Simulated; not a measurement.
**CdSe with Ba replacing Cd: what each run costs**

CdSe with Ba replacing Cd, neutral cell. Cell: 32 atoms, space group P3m1, a = 8.600 Å, b = 8.600 Å, c = 14.040 Å, α = 90.00°, β = 90.00°, γ = 120.00°.

All runs are DFT with the program on 4 threads of AMD EPYC 9R45 96-Core Processor (Zen 5) (x86_64; 16 cores open to the job, memory cap 8.0 GiB, no GPU), a shared host.

Q: Rank the runs by wall time, shortest first.
A. single point, PBE, 420 eV, 3×3×2 k-points, smearing 0.01 eV
B. relaxation of the ions, PBE, 420 eV, 3×3×2 k-points, smearing 0.01 eV
C. single point at relaxed positions, r2SCAN, 500 eV, 3×3×2 k-points, smearing 0.01 eV

A: A (37 s, 5.4 GiB), C (53 s, 5.8 GiB), B (2.7 min, 5.7 GiB).
